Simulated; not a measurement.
# Na3Ca: what symmetry allows forces and stress to be

```yaml
crystal:
  lattice:
    - [5.55853, 0.00000, 0.00000]
    - [0.00000, 5.07661, 0.00000]
    - [0.00000, 0.00000, 5.07661]
  atoms:
    - { symbol: Na, position: [0.00000, 0.50000, 0.50000] }
    - { symbol: Na, position: [0.47359, 0.00000, 0.50000] }
    - { symbol: Na, position: [0.52641, 0.50000, 0.00000] }
    - { symbol: Ca, position: [0.00000, 0.00000, 0.00000] }
```

Computed with DFT PBE, scalar-relativistic, plane waves, PAW.

Cutoff 420 eV; k points 8×8×8 on the computed 4-atom cell (Γ-centred); Gaussian smearing, width 0.10 eV; no spin polarisation.

This distorted cell has space group P-4m2, with 8 operations.

Problem. Without a calculation: in which directions can each atom feel a force?

Solution. A force must be left unchanged by every operation that keeps its atom in place, so it lies in the space that those operations leave fixed. Atoms that the group maps onto each other feel forces of one size.
```tsv
atom	site symmetry	operations at the site	equivalent to atom	allowed force (Cartesian)
Na1	-4m2	8	1	none
Na2	2mm.	4	2	along (1.00, 0.00, 0.00)
Na3	2mm.	4	2	along (1.00, 0.00, 0.00)
Ca4	-4m2	8	4	none
```

That leaves 1 independent force component of 12. A relaxation in this cell that keeps the symmetry moves the atoms in these directions alone.

Problem. And the stress tensor?

Solution. It must be invariant under the point group, which leaves 2 independent components: yz, xz, xy vanish; yy = zz.

Problem. Do the computed values obey this?

Solution. Yes. Forces (eV/Å):
```
Na1  0.000  0.000  0.000
Na2  0.171  0.000  0.000
Na3 -0.171  0.000  0.000
Ca4  0.000  0.000  0.000
```

Stress (GPa, compression positive, xx yy zz yz xz xy): 0.60 1.02 1.02 0.00 0.00 0.00. The program imposes the same operations on density, forces and stress, so this confirms the analysis and is no independent test of the calculation.

Cost: the PBE single point behind this (4 atoms in its input) needed 20 s of wall time on one thread (processor not recorded). The program was a development build.
